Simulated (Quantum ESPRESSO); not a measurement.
Crystal: ScS.

```
Sc S
1.0
     0.00000    2.58300    2.58300
     2.58300    0.00000    2.58300
     2.58300    2.58300    0.00000
Sc S
1 1
Direct
  0.50000 0.50000 0.50000
  0.00000 0.00000 0.00000
```

Base run:

* Program: Quantum ESPRESSO 7.5
* Functional: PBE
* Potentials or basis: SSSP 1.3 efficiency PBE
* Cutoff: 816 eV
* Density cutoff: 5987 eV
* k mesh: 9 × 9 × 9
* Occupations: fermi-dirac, width 0.05 eV
* Spin: no spin polarisation
* Hubbard terms: Sc d U = 4 eV

Its results: band gap on the k mesh none (metal or under the smearing width); pressure 10.6 GPa.

Q: After a change of settings the same cell gave: band gap on the k mesh none (metal or under the smearing width); pressure 8.6 GPa. Which change was it?
A. hubbard terms from Sc d U = 4 eV to Sc d U = 5 eV
B. hubbard terms from Sc d U = 4 eV to Sc d U = 3 eV
C. hubbard terms from Sc d U = 4 eV to none

A: B.

Caveats: U without spin polarisation on a metal has little footing.

Wall-clock times with 2 atoms in the input: PBE single point, 20 s; PBE+U single point (6 runs), 29 to 33 s each. They ran on one thread of Arm Neoverse V1. Launch command of the longest: `OMP_NUM_THREADS=1 pw.x -in pw.in > pw.out`. This isn't a like-for-like benchmark. The hosts were shared with other jobs.
